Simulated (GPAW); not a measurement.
# BiO (R3m) in GPAW: single point with LDA

Aim: the single point of BiO with LDA.

Everything below comes from runs of GPAW 26.7.0. Logs are shortened: lines on timing, memory, paths and dates and some standing lists are left out, and cuts for length are marked. The log counts tension as positive stress, the text compression.

## Step 1: Starting point

Symmetry: R3m, No. 160, trigonal system. The conventional cell has a = 4.000 Å, b = 4.000 Å, c = 9.367 Å, α = 90.00°, β = 90.00°, γ = 120.00°. Bi (site symmetry 3m) is surrounded by 4 O at 2.41 to 2.44 Å. Around O (site symmetry 3m) lie 4 Bi at 2.41 to 2.44 Å.

The cell comes from a database or a generator and needn't be the stable form of this composition.

## Step 2: Single point, LDA

Input file run.py:

```python
from ase.dft.bandgap import bandgap
from ase.io import read, write
from ase.units import GPa
from gpaw import GPAW, PW

atoms = read('BiO.cif')

calc = GPAW(mode=PW(550),
            xc='LDA',
            kpts={'size': (7, 7, 7), 'gamma': True},
            occupations={'name': 'fermi-dirac', 'width': 0.05},
            nbands=20,
            maxiter=120,
            txt='gpaw.txt')
atoms.calc = calc
energy = atoms.get_potential_energy()
forces = atoms.get_forces()
stress = atoms.get_stress()
calc.write('gs.gpw')
write('result.traj', atoms)
print(f'Energy: {energy:.6f} eV')
print('Forces (eV/A):')
print(forces.round(4))
print('Stress (GPa):', (stress / GPa).round(3))
print('Fermi level:', round(calc.get_fermi_level(), 4), 'eV')
print(f'Gap: {bandgap(calc)[0]:.4f} eV, direct: {bandgap(calc, direct=True)[0]:.4f} eV')
```

Input file BiO.cif:

```cif
data_BiO
_cell_length_a 3.88352014
_cell_length_b 3.88352014
_cell_length_c 3.88352014
_cell_angle_alpha 61.99097445
_cell_angle_beta 61.99097445
_cell_angle_gamma 61.99097445
_space_group_name_H-M_alt 'P1'
_space_group_name_Hall 'P 1'
_space_group_IT_number 1
loop_
_space_group_symop_operation_xyz
'x,y,z'
loop_
_atom_site_label
_atom_site_type_symbol
_atom_site_symmetry_multiplicity
_atom_site_Wyckoff_symbol
_atom_site_fract_x
_atom_site_fract_y
_atom_site_fract_z
_atom_site_occupancy
Bi1 Bi 1 a 0.0072720000 0.0072720000 0.0072720000 1
O1 O 1 a 0.2677280000 0.2677280000 0.2677280000 1
```

Potentials or basis: the program's PAW data sets (release 1.2.1) made for this functional, pw.

Started as:

```sh
OMP_NUM_THREADS=1 python run.py
```

gpaw.txt:

```text
__  _  _
 | _ |_)|_||  |
 |__||  | ||/\| - 26.7.0

Input parameters:
  mode=PW(ecut=550.0),
  kpts=MonkhorstPack(size=(7, 7, 7), gamma=True),
  maxiter=120,
  nbands=20,
  occupations=Occupations(name='fermi-dirac', width=0.05),
  xc=XC(name='LDA')

Diagonalizing LCAO Hamiltonian
Converting LCAO to pw mode

             O
       Bi

Atoms  # Å, Bohr magnetons
|   | symbol |        x |        y |        z |    initial magnetic moments |
|---|--------|----------|----------|----------|-----------------------------|
| 0 |     Bi | 0.054765 | 0.032901 | 0.023626 | ( 0.0000,  0.0000,  0.0000) |
| 1 |      O | 2.016261 | 1.211276 | 0.869820 | ( 0.0000,  0.0000,  0.0000) |

Unit cell  # Å
| periodic |        x |        y |        z |  lengths |    angles |
|----------|----------|----------|----------|----------|-----------|
|      yes | 3.883520 | 0.000000 | 0.000000 | 3.883520 | 61.990974 |
|      yes | 1.823742 | 3.428658 | 0.000000 | 3.883520 | 61.990974 |
|      yes | 1.823742 | 1.095619 | 3.248894 | 3.883520 | 61.990974 |

Number of symmetries: 6
Symmetry operations  # r_c * U_cc + t_c -> r_c
|   | kind |            matrix            |
|---|------|------------------------------|
| 0 |  E   |  1, 0, 0,  0, 1, 0,  0, 0, 1 |
| 1 |  σ   |  1, 0, 0,  0, 0, 1,  0, 1, 0 |
| 2 |  σ   |  0, 1, 0,  1, 0, 0,  0, 0, 1 |
| 3 |  C3  |  0, 1, 0,  0, 0, 1,  1, 0, 0 |
| 4 |  C3  |  0, 0, 1,  1, 0, 0,  0, 1, 0 |
| 5 |  σ   |  0, 0, 1,  0, 1, 0,  1, 0, 0 |

BZ-sampling:
  Number of BZ points: 343
  Number of IBZ points: 44

  Monkhorst-Pack size: [7, 7, 7]
  Monkhorst-Pack shift: [0, 0, 0]

K-points  # in reciprocal-cell coordinates
|     |                                coordinates |     weight |
|-----|--------------------------------------------|------------|
|   0 | (  0.00000000,   0.00000000,   0.00000000) | 0.00291545 |
|   1 | (  0.14285714,   0.00000000,  -0.14285714) | 0.01749271 |
|   2 | (  0.14285714,   0.00000000,   0.00000000) | 0.01749271 |
|   3 | (  0.14285714,   0.14285714,  -0.14285714) | 0.01749271 |
|   4 | (  0.14285714,   0.14285714,   0.00000000) | 0.01749271 |
|   5 | (  0.14285714,   0.14285714,   0.14285714) | 0.00583090 |
|   6 | (  0.28571429,  -0.14285714,  -0.14285714) | 0.01749271 |
|   7 | (  0.28571429,   0.00000000,  -0.28571429) | 0.01749271 |
|   8 | (  0.28571429,   0.00000000,  -0.14285714) | 0.03498542 |
|   9 | (  0.28571429,   0.00000000,   0.00000000) | 0.01749271 |
| ... |                                            |            |
|  43 | (  0.42857143,   0.42857143,   0.42857143) | 0.00583090 |

Plane wave coefficients: 1283
Cutoff: 550.0 eV

Spin-components: 1 (collinear spins)
Bands:           20
Projectors:      11
Spin-degeneracy: 2
Datatype:        complex128

Parallelization:
  kpt:    1
  domain: 1
  band:   1

Density:
  Valence electrons: 21.0
  Components: 1
  Grid points: [24 24 24]
  Charge: 0.0  # |e|

Potential:
  Grid points: [24 24 24]

species:
  Bi:
    name:    Bismuth
    Z:       83.0
    valence: 15
    core:    68
    charge:  0.0  # [|e|]
    compensation charges:
      type: gauss
      rc: 0.38  # [Å]
      lmax: 2
    cutoffs:
      filter: 2.23  # [Å]
      core: 2.33  # [Å]
    projectors
    | kind |    occ | energy [eV] | rcut [Å] |
    |------|--------|-------------|----------|
    |   6s |  2.000 |     -14.665 |    1.286 |
    |   6p |  3.000 |      -4.777 |    1.275 |
    |   5d | 10.000 |     -27.225 |    1.349 |
    |    s |        |      12.546 |    1.286 |
    |    p |        |      22.434 |    1.275 |
    |    d |        |      -0.013 |    1.349 |

    Using partial waves for Bi as LCAO basis

  O:
    name:    Oxygen
    Z:       8.0
    valence: 6
    core:    2
    charge:  0.0  # [|e|]
    compensation charges:
      type: gauss
      rc: 0.21  # [Å]
      lmax: 2
    cutoffs:
      filter: 1.17  # [Å]
      core: 0.83  # [Å]
    projectors
    | kind |    occ | energy [eV] | rcut [Å] |
    |------|--------|-------------|----------|
    |   2s |  2.000 |     -23.752 |    0.688 |
    |   2p |  4.000 |      -9.195 |    0.598 |
    |    s |        |       3.459 |    0.688 |
    |    p |        |      18.016 |    0.598 |
    |    d |        |       0.000 |    0.619 |

    Using partial waves for O as LCAO basis

Reference energy: -586566.255743  # eV

eigensolver:
  PPCG
  Converge bands: occupied
  niter=2

density mixing:
  MSR1-Mixer
  Pratt-step length: 0.05
  Maximum mixing coefficient: 0.75
  Old densities: 10
  SVD Regularization: 0.005
  Good broyden scale: 1.0
  Trust region scale: 1.0
  Backstep threshold: 4.0
  History deletion threshold: 6.0
  Fourier metric: weight=20.0, sigma=0.015

occupation numbers:
  Fermi-Dirac:
    width: 0.0500  # eV

poisson solver:
  ecut: 4400.0  # eV

xc functional:
  name: None

convergence criteria:
- Maximum [total energy] change in last 3 cyles: 0.0005 eV / valence electron
- Maximum integral of absolute [dens]ity change: 0.0001 electrons / valence electron
- Maximum integral of absolute [eigenst]ate change: 4e-08 eV^2 / valence electron
maximum number of iterations: 120

SCF iterations
|iter     | |      energy | eigst |  dens |
|---------|-|-------------|-------|-------|
|iter:   1| |  -13.986842 | -0.37 |       |
|iter:   2| |  -13.317642 | -2.25 | -0.99 |
|iter:   3| |  -12.172353 | -1.67 | -1.06 |
|iter:   4| |  -12.135705 | -3.01 | -1.64 |
|iter:   5| |  -12.126091 | -3.38 | -1.81 |
|iter:   6| |  -12.124437 | -4.45 | -2.51 |
|iter:   7| |  -12.124554c| -5.16 | -3.05 |
|iter:   8| |  -12.124521c| -6.37 | -3.48 |
|iter:   9| |  -12.124524c| -7.25 | -4.55c|
|iter:  10| |  -12.124523c| -7.57c| -4.80c|

Converged in 10 steps
Energy contributions relative to reference atoms: (reference = -586566.255743)

Energy contributions:
  Kinetic:          20.898679
  Coulomb:         -20.345538
  Zero:             -1.401618
  External:          0.000000
  Xc:              -11.267889
  Entropy:          -0.016314
  Spinorbit:         0.000000
  ----------------------------
  Free energy:     -12.132680
  Extrapolated:    -12.124523

dipole moment: (-29.187755, -17.534644, -12.591668)  # |e|*Ang

Fermi level: 6.309
Eigenvalues  # (at kpt = [0.000, 0.000, 0.000])
| band index |      eig [eV] | occ [0-2] |
|------------|---------------|-----------|
|          0 |       -17.539 |     2.000 |
|        ... |               |           |
|          2 |       -17.520 |     2.000 |
|          3 |       -17.487 |     2.000 |
|          4 |       -17.487 |     2.000 |
|          5 |       -13.052 |     2.000 |
|          6 |        -3.877 |     2.000 |
|          7 |         1.958 |     2.000 |
|          8 |         1.958 |     2.000 |
|          9 |         2.212 |     2.000 |
|         10 |         8.344 |     0.000 |
|         11 |         8.344 |     0.000 |
|         12 |         8.652 |     0.000 |
|         13 |        11.735 |     0.000 |
|         14 |        16.305 |     0.000 |
|         15 |        16.305 |     0.000 |
|         16 |        16.710 |     0.000 |
|         17 |        18.277 |     0.000 |
|        ... |               |           |
|         19 |        18.334 |     0.000 |

No gap
No difference between direct/indirect transitions

Forces  # eV/Ang
|        x |        y |        z |
|----------|----------|----------|
|  0.01718 |  0.01032 |  0.00741 |  # Bi   0
| -0.01719 | -0.01033 | -0.00741 |  # O    1

Stress tensor  # eV/Ang^3
|         x |         y |         z |
|-----------|-----------|-----------|
|  0.060123 | -0.000136 | -0.000098 |
| -0.000136 |  0.060268 | -0.000059 |
| -0.000098 | -0.000059 |  0.060308 |

# Writing to gs.gpw (mode='')
```

Wall time 14 s (1 thread of Intel Xeon 6975P-C (Granite Rapids), shared host); peak memory 0.16 GiB.

These settings aren't checked as converged: the numbers below hold their error.

Results:

- Free energy: -12.1327 eV
- Pressure: -9.7 GPa
- Largest force: 0.021 eV/Å
- Band gap on the k mesh: none (metal or under the smearing width)

Caveat: the cutoff is short for stress and forces, so pressures can be off by a GPa or more; spin-orbit coupling is left out, which moves the levels of the heavy elements; an odd number of electrons without spin polarisation forces a metal; a magnetic or distorted state may lie lower.
